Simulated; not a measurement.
# Al2Ru: convergence and cost

An exercise on one series of results from a longer session: the logs are not shown, and one member is left open.

Program: an electronic-structure code. Level of theory: DFT PBE, scalar-relativistic, plane waves, PAW for the base; runs at other levels say so in their headings and inputs. These are calculated values, not measurements.

1 further run of the same task is left out (set aside as unsound or not needed).

**Starting point**

Symmetry: Fddd, No. 70, orthorhombic system. Conventional cell: a = 4.705 Å, b = 7.980 Å, c = 8.783 Å, α = 90.00°, β = 90.00°, γ = 90.00°. Al (site symmetry 2) is surrounded by 5 Ru at 2.57 to 2.72 Å and 5 Al at 2.60 to 2.73 Å. Around Ru (site symmetry 222) lie 10 Al at 2.57 to 2.72 Å.

Structure file:

```cif
data_structure
_symmetry_space_group_name_H-M 'Fddd:1'
_symmetry_Int_Tables_number 70
_cell_length_a 4.7049
_cell_length_b 7.9797
_cell_length_c 8.7831
_cell_angle_alpha 90.000
_cell_angle_beta 90.000
_cell_angle_gamma 90.000
_cell_volume 329.75
loop_
_atom_site_label
_atom_site_type_symbol
_atom_site_symmetry_multiplicity
_atom_site_Wyckoff_symbol
_atom_site_fract_x
_atom_site_fract_y
_atom_site_fract_z
_atom_site_occupancy
Al1 Al 16 f 0.75000 0.57906 0.25000 1
Ru1 Ru 8 b 0.75000 0.25000 0.25000 1
```

The structure comes from the Materials Project (structure only); it is used as listed.

**The base run, which the others are set against**

File input.yaml:

```yaml
crystal:
  lattice:
    - [0.0, 3.9898374997, 4.3915250777]
    - [2.3524746913, 0.0, 4.3915250777]
    - [2.3524746913, 3.9898374997, 0.0]
  atoms:
    - { symbol: Al, position: [0.07906103, 0.42093897, 0.07906103] }
    - { symbol: Al, position: [0.42093897, 0.07906103, 0.42093897] }
    - { symbol: Al, position: [0.17093897, 0.82906103, 0.17093897] }
    - { symbol: Al, position: [0.82906103, 0.17093897, 0.82906103] }
    - { symbol: Ru, position: [0.75, 0.75, 0.75] }
    - { symbol: Ru, position: [0.5, 0.5, 0.5] }
basis:
  ecutwfc: 420
kpoints:
  mp_grid: { grid: [10, 10, 10] }
hamiltonian:
  xc: pbe
scf:
  occupations: { method: gaussian, width: 0.01 }
output:
  forces: true
  stress: true
  eigenvalues: true
  populations: true
  write_density: true
  write_potential: true
  elf: true
  volumetric_format: npy
```

Its results, from an earlier run: -2318.5876 eV/atom at zero smearing, pressure 3.87 GPa, largest force 0.028 eV/Å, gap on the mesh 0.09 eV, in 6 SCF cycles and 77 s.

Set-up of the first run:

File input.yaml:

```yaml
crystal:
  lattice:
    - [0.0, 3.9898374997, 4.3915250777]
    - [2.3524746913, 0.0, 4.3915250777]
    - [2.3524746913, 3.9898374997, 0.0]
  atoms:
    - { symbol: Al, position: [0.07906103, 0.42093897, 0.07906103] }
    - { symbol: Al, position: [0.42093897, 0.07906103, 0.42093897] }
    - { symbol: Al, position: [0.17093897, 0.82906103, 0.17093897] }
    - { symbol: Al, position: [0.82906103, 0.17093897, 0.82906103] }
    - { symbol: Ru, position: [0.75, 0.75, 0.75] }
    - { symbol: Ru, position: [0.5, 0.5, 0.5] }
basis:
  ecutwfc: 420
kpoints:
  mp_grid: { grid: [10, 10, 10] }
hamiltonian:
  xc: lda
scf:
  occupations: { method: gaussian, width: 0.01 }
output:
  forces: true
  stress: true
  eigenvalues: true
```

Run with:

```bash
> dft run input.yaml --threads 1 --pin off --max-ram 2560MiB --backend cpu --events-out ev --progress --plain --runs-dir out
```

Among the steps run: Functional set to LDA; Functional set to PBEsol; Functional set to r2SCAN.

One table of the session follows, with a row left open; its other results are not shown here.

```
functional  gap on the mesh (eV)  largest force (eV/Å)
       PBE                  0.09                 0.028
       LDA                     ?                     ?
    PBEsol                  0.08                 0.015
    r2SCAN                  0.17                 0.002
```

Estimate the missing values for LDA.

**Answer.** gap on the mesh (eV): 0.07; largest force (eV/Å): 0.053. In the column «gap on the mesh (eV)» it is the lowest.

The times were taken beside other jobs on the same host; read them as orders of magnitude.

The gap on the mesh runs from 0.07 eV (LDA) to 0.17 eV (r2SCAN). Pressures at the fixed cell order as LDA, PBEsol, r2SCAN, PBE, and so would the relaxed volumes, smallest first.

Wall times with 6 atoms in the input, where recorded: LDA single point, 52 s; PBEsol single point, 52 s; r2SCAN single point, 2.3 min; PBE single point (3 runs), 27 s to 4.9 min each; PBE single point with spin-orbit coupling, 6.7 min. They ran on one thread of AMD EPYC (Zen 3) or Intel Xeon Platinum 8259CL (Skylake/Cascade Lake). Each time covers all that its run computed. The machines were shared, so the times are rough. The program was a development build.
